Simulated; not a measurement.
# Ga2Se3: a trial structure relaxed

Aim: relax Ga2Se3 from this start, structure reported for this formula (Cc, No. 9), and see where it ends.

Computed with an electronic-structure code (DFT PBE, scalar-relativistic, plane waves, PAW, unless a step's input says otherwise).

## Step 1: The system as given

Symmetry: Cc, No. 9, monoclinic system. Conventional cell: a = 6.660 Å, b = 11.650 Å, c = 6.660 Å, α = 90.00°, β = 108.12°, γ = 90.00°. Ga (site symmetry 1) is surrounded by 4 Se at 2.32 to 2.47 Å. Ga (site symmetry 1) has 4 Se at 2.34 to 2.48 Å as nearest neighbours. Around Se (site symmetry 1) lie 3 Ga at 2.47 Å. Around Se (site symmetry 1) lie 3 Ga at 2.42 to 2.48 Å. Se (site symmetry 1) has 2 Ga at 2.32 to 2.34 Å as nearest neighbours.

Coordinates:

```cif
data_structure
_symmetry_space_group_name_H-M 'Cc'
_symmetry_Int_Tables_number 9
_cell_length_a 6.6600
_cell_length_b 11.6500
_cell_length_c 6.6600
_cell_angle_alpha 90.000
_cell_angle_beta 108.120
_cell_angle_gamma 90.000
_cell_volume 491.12
loop_
_atom_site_label
_atom_site_type_symbol
_atom_site_symmetry_multiplicity
_atom_site_Wyckoff_symbol
_atom_site_fract_x
_atom_site_fract_y
_atom_site_fract_z
_atom_site_occupancy
Ga1 Ga 4 a 0.53010 0.25680 0.00330 1
Ga2 Ga 4 a 0.00000 0.42020 0.00000 1
Se1 Se 4 a 0.14110 0.24280 0.89270 1
Se2 Se 4 a 0.66780 0.08180 0.88840 1
Se3 Se 4 a 0.63120 0.42070 0.86320 1
```

## Step 2: Probe: one point at the start

File input.yaml:

```yaml
crystal:
  lattice:
    - [3.33, -5.825, 0.0]
    - [3.33, 5.825, 0.0]
    - [-2.07131, 0.0, 6.32971]
  atoms:
    - { symbol: Ga, position: [0.2131, 0.7267, 0.9967] }
    - { symbol: Ga, position: [0.7267, 0.2131, 0.4967] }
    - { symbol: Ga, position: [0.5798, 0.4202, 0.0] }
    - { symbol: Ga, position: [0.4202, 0.5798, 0.5] }
    - { symbol: Se, position: [0.6161, 0.1017, 0.1073] }
    - { symbol: Se, position: [0.1017, 0.6161, 0.6073] }
    - { symbol: Se, position: [0.2504, 0.414, 0.1116] }
    - { symbol: Se, position: [0.414, 0.2504, 0.6116] }
    - { symbol: Se, position: [0.9481, 0.7895, 0.1368] }
    - { symbol: Se, position: [0.7895, 0.9481, 0.6368] }
basis:
  ecutwfc: 420
kpoints:
  mp_grid: { grid: [4, 4, 4] }
hamiltonian:
  xc: pbe
scf:
  occupations: { method: gaussian, width: 0.1 }
  lower_state_search: "off"
output:
  forces: true
  stress: true
  eigenvalues: true
```

The run is started by

```sh
> dft run input.yaml --threads 4 --pin off --max-ram 10240MiB --backend cpu --events-out ev --progress --plain --runs-dir out
```

Output, shortened:

```text
Warning: RAYON_NUM_THREADS=4 ignored (pool sized by the plan → 4); use --threads N
[...]
Pseudopotentials: kind: paw
Pseudopotential: Ga, paw, valence charge 13, recommended cutoff 420 eV (normal), Ga.paw
Pseudopotential: Se, paw, valence charge 16, recommended cutoff 420 eV (normal), Se.paw
Functional definition: PBE
[...]
Crystal: 10 atoms, lattice volume = 245.558 Å³
Basis set: ecut = 420 eV, 4803 PW (Γ), exchange–correlation on 90×90×90 points (8 copies of the dense FFT grid, shifted against one another)
Bands: 89, of which v1, the nominal top of the filled ones, is band 74 counted from 1 (73 counted from 0)
Symmetry: 2 space group operations
Space group: Cc (ITA 9), of the structure as read, at distance tolerance 6.3e-5 Å
[...]
E sigma→0 (E₀):  -47952.282565 eV
Fermi energy:    7.652579 eV
[...]
--- Forces (eV/Å), atoms counted from 1 ---
  atom   1  Ga     0.18403868    -0.30912197    -0.17535161
  atom   2  Ga     0.18403868     0.30912197    -0.17535161
  atom   3  Ga     0.00678047    -0.21404500    -0.13753403
  atom   4  Ga     0.00678047     0.21404500    -0.13753403
  atom   5  Se     0.02856890    -0.13256248    -0.04335143
  atom   6  Se     0.02856890     0.13256248    -0.04335143
  atom   7  Se    -0.23252794     0.03241995     0.10013086
  atom   8  Se    -0.23252794    -0.03241995     0.10013086
[...]
--- Stress (GPa, compression-positive) ---
        3.100884       0.000000      -0.341925
        0.000000       3.861545       0.000000
       -0.341925       0.000000       2.153338
  P = ⅓ Tr σ = 3.0386 GPa (30.386 kbar)
--- Band table (eV; the first three rows and the last of 24) ---
[...]
```

It took 14 s on 4 threads of Intel Xeon Platinum 8259CL at 2.50GHz (Skylake/Cascade Lake), shared host; peak memory 0.98 GiB.

Read-out: pressure 3.0 GPa, largest force 0.48 eV/Å, gap on this mesh 1.20 eV. With stress or forces this large, a rough relaxation on a coarse mesh goes ahead of the careful one.

[end of part 1 of 4]
